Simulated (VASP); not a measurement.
# ScAg: single point with PBEsol

The system is ScAg.

```
Sc Ag
1.0
     3.41200    0.00000    0.00000
     0.00000    3.41200    0.00000
     0.00000    0.00000    3.41200
Sc Ag
1 1
Direct
  0.50000 0.50000 0.50000
  0.00000 0.00000 0.00000
```

| Item | Value |
| --- | --- |
| Program | VASP 6.6.1 |
| Task | single point |
| Functional | PBEsol |
| Potentials or basis | VASP PAW PBE potentials, release 64 (Sc_sv, Ag) |
| Cutoff | 520 eV |
| k mesh | 6 × 6 × 6 |
| Occupations | fermi-dirac, width 0.15 eV |
| Spin | no spin polarisation |

The pressure is -1.9 GPa. The band gap on the k mesh is none (metal or under the smearing width).

Levels at points of the mesh, in eV from the Fermi level:
```csv
k point,band 7,band 8,band 9,band 10,band 11,band 12,band 13,band 14,band 15,band 16
"(0.00, 0.00, 0.00)",-5.69,-4.68,-4.68,-4.68,0.60,0.60,2.77,2.77,2.77,6.36
"(0.50, 0.00, 0.00)",-4.89,-4.89,-4.56,-3.19,-2.43,0.14,1.18,1.18,2.53,3.56
"(0.50, 0.50, 0.00)",-5.09,-5.09,-4.15,-1.76,0.04,0.04,0.94,2.38,2.38,3.24
"(0.50, 0.50, 0.50)",-5.38,-4.12,-4.12,-1.18,-1.18,-1.18,3.30,3.30,3.68,6.12
```

It took 6.8 s on 1 thread of Intel(R) Xeon(R) 6975P-C (Granite Rapids), on a shared host, peak memory 0.16 GiB.

Caveat: the PAW data sets were made with another functional, which shifts forces and pressure a little.
